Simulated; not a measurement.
Set up this calculation, as the native input.

```
Task                : single point
Functional          : PBEsol
Potentials or basis : all-electron LAPW, scalar-relativistic
Cutoff              : 256 eV (chosen from the basis error)
Basis error allowed : 0.001 eV/atom
k mesh              : 9 × 9 × 8
Occupations         : fermi-dirac, width 0.05 eV
Spin                : no spin polarisation
```

Crystal: NbRu.

```
CELL_PARAMETERS angstrom
3.00000 0.00000 0.00000
0.00000 3.00000 0.00000
0.00000 0.00000 3.38000
ATOMIC_POSITIONS crystal
Ru 0.50000 0.50000 0.50000
Nb 0.00000 0.00000 0.00000
```

One way to write it, as run:

input.yaml

```yaml
crystal:
  lattice:
    - [3.0, 0.0, 0.0]
    - [0.0, 3.0, 0.0]
    - [0.0, 0.0, 3.38]
  atoms:
    - { symbol: Ru, position: [0.5, 0.5, 0.5] }
    - { symbol: Nb, position: [0.0, 0.0, 0.0] }
kpoints:
  mp_grid: { grid: [9, 9, 8] }
scf:
  occupations: { method: fermi_dirac, width: 0.05 }
hamiltonian:
  xc: pbesol
  pseudopotentials: { kind: all_electron, lapw: { basis_error: 0.001 } }
output:
  forces: true
  stress: true
  eigenvalues: true
  populations: true
```

Potentials or basis: all-electron LAPW, scalar-relativistic.

Run with:

```bash
$ dft run input.yaml --threads 1 --pin off --max-ram 3072MiB --backend cpu --events-out ev --progress --plain --runs-dir out
```

Results of the run:

```json
{
 "Pressure": "4.6 GPa",
 "Band gap on the k mesh": "none (metal or under the smearing width)"
}
```

Wall time 19 s on 1 thread of Arm Neoverse V2 (shared host), peak memory 0.41 GiB.
